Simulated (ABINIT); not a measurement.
# Cr (Im-3m) in ABINIT: single point with PBEsol

Aim: the single point of Cr with PBEsol.

All numbers are computed with ABINIT 10.8.3 (patched build); they aren't measurements. Logs are shortened: lines on timing, memory, paths and dates and some standing lists are left out, and cuts for length are marked. The log counts tension as positive stress, the text compression.

## Step 1: Starting point

Symmetry: Im-3m, No. 229, cubic system. The conventional cell has a = 2.969 Å, b = 2.969 Å, c = 2.969 Å, α = 90.00°, β = 90.00°, γ = 90.00°. Around Cr (site symmetry m-3m) lie 8 Cr at 2.57 Å.

## Step 2: Single point, PBEsol, collinear spin, ferromagnetic start

Input file run.abi:

```
# Pseudopotentials
pp_dirpath "./"
pseudos "Cr.upf"

# Structure
acell 3*1.0 Angstrom
rprim
    -1.4844496776     1.4844496776     1.4844496776
     1.4844496776    -1.4844496776     1.4844496776
     1.4844496776     1.4844496776    -1.4844496776
ntypat 1
znucl 24
natom 1
typat 1
xred
     0.0000000000     0.0000000000     0.0000000000

# Plane-wave basis
ecut 47.0

# k points
kptopt 1
ngkpt 12 12 12
nshiftk 1
shiftk 0.0 0.0 0.0

# Exchange and correlation
ixc -116133

# Bands and occupations
nband 12
occopt 3
tsmear 0.05 eV

# Spin
nsppol 2
spinat
     0.0000000000     0.0000000000     5.0000000000

# SCF cycle
nstep 100
tolvrs 1.0e-10

# Output
iomode 3
prtwf 0
prtden 0
prteig 0
prtebands 0
enunit 2
```

Potentials or basis: PseudoDojo NC SR PBEsol v0.4.1 standard.

Command:

```sh
abinit run.abi > log 2>&1
```

run.abo:

```text
.Version 10.8.3 of ABINIT
 Symmetries : space group Im -3 m (#229); Bravais cI (body-center cubic)
================================================================================
 Values of the parameters that define the memory need of the present run
     intxc =       0    ionmov =       0      iscf =       7    lmnmax =       6
     lnmax =       6     mgfft =      30  mpssoang =       3    mqgrid =    3001
     natom =       1  nloc_mem =       1    nspden =       2   nspinor =       1
    nsppol =       2      nsym =      48    n1xccc =    2501    ntypat =       1
    occopt =       3   xclevel =       2
       mpw =        1400          nfft =       27000          nkpt =          72
================================================================================
================================================================================

--------------------------------------------------------------------------------
------------- Echo of variables that govern the present computation ------------
--------------------------------------------------------------------------------
 -outvars: echo values of preprocessed input variables --------
            acell      1.8897261259E+00  1.8897261259E+00  1.8897261259E+00 Bohr
              amu      5.19961000E+01
             ecut      4.70000000E+01 Hartree
           enunit           2
                       outvar_i_n : Printing only first  50 k-points.
              ixc     -116133
                       outvar_i_n : Printing only first  50 k-points.
         kptrlatt       12    0    0      0   12    0      0    0   12
          kptrlen      5.83050565E+01
            natom           1
            nband          12
            ngfft          30      30      30
             nkpt          72
           nspden           2
           nsppol           2
            nstep         100
             nsym          48
           ntypat           1
                       prtocc : prtvol=0, do not print more k-points.
                       1.000000  1.000000  1.000000  1.000000  1.000000  1.000000
                       1.000000  0.000000  0.000000  0.000000  0.000000  0.000000
                       1.000000  1.000000  1.000000  1.000000  1.000000  1.000000
                       1.000000  0.000000  0.000000  0.000000  0.000000  0.000000
                       1.000000  1.000000  1.000000  1.000000  1.000000  1.000000
                       1.000000  0.000000  0.000000  0.000000  0.000000  0.000000
[... 92 lines left out ...]
                       1.000000  1.000000  1.000000  1.000000  1.000000  1.000000
                       1.000000  0.000000  0.000000  0.000000  0.000000  0.000000
                       prtocc : prtvol=0, do not print more k-points.
           occopt           3
           prtden           0
        prtebands           0
           prteig           0
            prtwf           0
            rprim     -1.4844496776E+00  1.4844496776E+00  1.4844496776E+00
                       1.4844496776E+00 -1.4844496776E+00  1.4844496776E+00
                       1.4844496776E+00  1.4844496776E+00 -1.4844496776E+00
          spgroup         229
           spinat      0.0000000000E+00  0.0000000000E+00  5.0000000000E+00
           tolvrs      1.00000000E-10
           tsmear      1.83746611E-03 Hartree
            typat      1
                       outvars : Printing only first  50 k-points.
[... 113 lines left out ...]

 cartesian forces (hartree/bohr) at end:
    1     -0.00000000000000    -0.00000000000000    -0.00000000000000
 frms,max,avg= 0.0000000E+00 0.0000000E+00   0.000E+00  0.000E+00  0.000E+00 h/b

 cartesian forces (eV/Angstrom) at end:
    1     -0.00000000000000    -0.00000000000000    -0.00000000000000
 frms,max,avg= 0.0000000E+00 0.0000000E+00   0.000E+00  0.000E+00  0.000E+00 e/A
 length scales=  1.889726125908  1.889726125908  1.889726125908 bohr
              =  1.000000000000  1.000000000000  1.000000000000 angstroms
 Fermi (or HOMO) energy (hartree) =   0.42177   Average Vxc (hartree)=  -0.48986
 Magnetization (Bohr magneton)=  6.45376348E-08
 Total spin up =  6.99999997E+00   Total spin down =  7.00000003E+00
 Eigenvalues (hartree) for nkpt=  72  k points, SPIN UP:
 kpt#   1, nband= 12, wtk=  0.00058, kpt=  0.0000  0.0000  0.0000 (reduced coord)
  -2.21051   -1.14723   -1.14723   -1.14723    0.14808    0.39623    0.39623    0.39623
   0.45956    0.45956    1.20655    1.20655
      occupation numbers for kpt#   1
   1.00000    1.00000    1.00000    1.00000    1.00000    1.00000    1.00000    1.00000
   0.00000    0.00000    0.00000    0.00000
 prteigrs : prtvol=0 or 1, do not print more k-points.

 Eigenvalues (hartree) for nkpt=  72  k points, SPIN DOWN:
 kpt#   1, nband= 12, wtk=  0.00058, kpt=  0.0000  0.0000  0.0000 (reduced coord)
  -2.21051   -1.14723   -1.14723   -1.14723    0.14808    0.39623    0.39623    0.39623
   0.45956    0.45956    1.20655    1.20655
      occupation numbers for kpt#   1
   1.00000    1.00000    1.00000    1.00000    1.00000    1.00000    1.00000    1.00000
   0.00000    0.00000    0.00000    0.00000
 prteigrs : prtvol=0 or 1, do not print more k-points.

 Fermi (or HOMO) energy (eV) =  11.47685   Average Vxc (eV)= -13.32978
 Eigenvalues (   eV  ) for nkpt=  72  k points, SPIN UP:
 kpt#   1, nband= 12, wtk=  0.00058, kpt=  0.0000  0.0000  0.0000 (reduced coord)
 -60.15105  -31.21759  -31.21759  -31.21759    4.02939   10.78202   10.78202   10.78202
  12.50514   12.50514   32.83180   32.83180
 prteigrs : prtvol=0 or 1, do not print more k-points.

 Eigenvalues (   eV  ) for nkpt=  72  k points, SPIN DOWN:
 kpt#   1, nband= 12, wtk=  0.00058, kpt=  0.0000  0.0000  0.0000 (reduced coord)
 -60.15105  -31.21759  -31.21759  -31.21759    4.02939   10.78202   10.78202   10.78202
  12.50514   12.50514   32.83180   32.83180
 prteigrs : prtvol=0 or 1, do not print more k-points.

--- !EnergyTerms
iteration_state     : {dtset: 1, }
comment             : Components of total free energy in Hartree
kinetic             :  3.81573401700311E+01
hartree             :  1.90380225283251E+01
xc                  : -1.29964090720160E+01
Ewald energy        : -6.35684538755965E+01
psp_core            :  2.73550254527774E+00
local_psp           : -6.58496150757612E+01
non_local_psp       : -6.41070758012883E+00
internal            : -8.88943203598686E+01
'-kT*entropy'       : -2.42711443022814E-04
total_energy        : -8.88945630713116E+01
total_energy_eV     : -2.41894429090118E+03
band_energy         : -9.29895284701553E+00
...

 Cartesian components of stress tensor (hartree/bohr^3)
  sigma(1 1)=  1.09945214E-03  sigma(3 2)=  0.00000000E+00
  sigma(2 2)=  1.09945214E-03  sigma(3 1)=  0.00000000E+00
  sigma(3 3)=  1.09945214E-03  sigma(2 1)=  0.00000000E+00

-Cartesian components of stress tensor (GPa)         [Pressure= -3.2347E+01 GPa]
- sigma(1 1)=  3.23469987E+01  sigma(3 2)=  0.00000000E+00
- sigma(2 2)=  3.23469987E+01  sigma(3 1)=  0.00000000E+00
- sigma(3 3)=  3.23469987E+01  sigma(2 1)=  0.00000000E+00

== END DATASET(S) ==============================================================
================================================================================

 -outvars: echo values of variables after computation  --------
            acell      1.8897261259E+00  1.8897261259E+00  1.8897261259E+00 Bohr
           etotal     -8.8894563071E+01
            fcart     -0.0000000000E+00 -0.0000000000E+00 -0.0000000000E+00
            rprim     -1.4844496776E+00  1.4844496776E+00  1.4844496776E+00
                       1.4844496776E+00 -1.4844496776E+00  1.4844496776E+00
                       1.4844496776E+00  1.4844496776E+00 -1.4844496776E+00
           strten      1.0994521402E-03  1.0994521402E-03  1.0994521402E-03
                       0.0000000000E+00  0.0000000000E+00  0.0000000000E+00
 Calculation completed.
```

Wall time 59 s (1 thread of Arm Neoverse V2, shared host); peak memory 0.1 GiB.

What came out:

```yaml
Free_energy: -2418.9443 eV
Pressure: -32.3 GPa
Band_gap_on_the_k_mesh: none (metal or under the smearing width)
Net_moment: 0.00 μB per cell
Valence_electrons_inside_the_program's_atomic_spheres: Cr 11.73 (radii [1.0584] Å)
```

Levels at points of the mesh, in eV from the Fermi level:
Spin up:
| k point | band 3 | band 4 | band 5 | band 6 | band 7 | band 8 | band 9 | band 10 | band 11 | band 12 |
| --- | --- | --- | --- | --- | --- | --- | --- | --- | --- | --- |
| (0.00, 0.00, 0.00) | -42.69 | -42.69 | -7.45 | -0.69 | -0.69 | -0.69 | 1.03 | 1.03 | 21.35 | 21.35 |
| (0.50, 0.00, 0.00) | -42.90 | -42.70 | -3.86 | -2.02 | 0.82 | 1.02 | 1.30 | 2.52 | 8.57 | 16.16 |
| (0.50, 0.50, 0.50) | -43.13 | -43.13 | -3.62 | -3.62 | 2.18 | 2.18 | 2.18 | 9.48 | 9.48 | 9.48 |
Spin down:
```tsv
k point	band 3	band 4	band 5	band 6	band 7	band 8	band 9	band 10	band 11	band 12
(0.00, 0.00, 0.00)	-42.69	-42.69	-7.45	-0.69	-0.69	-0.69	1.03	1.03	21.35	21.35
(0.50, 0.00, 0.00)	-42.90	-42.70	-3.86	-2.02	0.82	1.02	1.30	2.52	8.57	16.16
(0.50, 0.50, 0.50)	-43.13	-43.13	-3.62	-3.62	2.18	2.18	2.18	9.48	9.48	9.48
```

Caveat: the starting moments collapsed, and a magnetic state may lie lower; the pressure on the cell as given is tens of GPa.

## Step 3: The reference run

An earlier run on the cell as given: functional PBEsol; potentials or basis PseudoDojo NC SR PBEsol v0.4.1 standard; cutoff 1279 eV; k mesh 12 × 12 × 12; occupations fermi-dirac, width 0.05 eV; collinear spin, ferromagnetic start; starting moments [3.0] μB.

- Pressure: -32.3 GPa
- Band gap on the k mesh: none (metal or under the smearing width)
- Net moment: 0.00 μB per cell
- Valence electrons inside the program's atomic spheres: Cr 11.73 (radii [1.0584] Å)
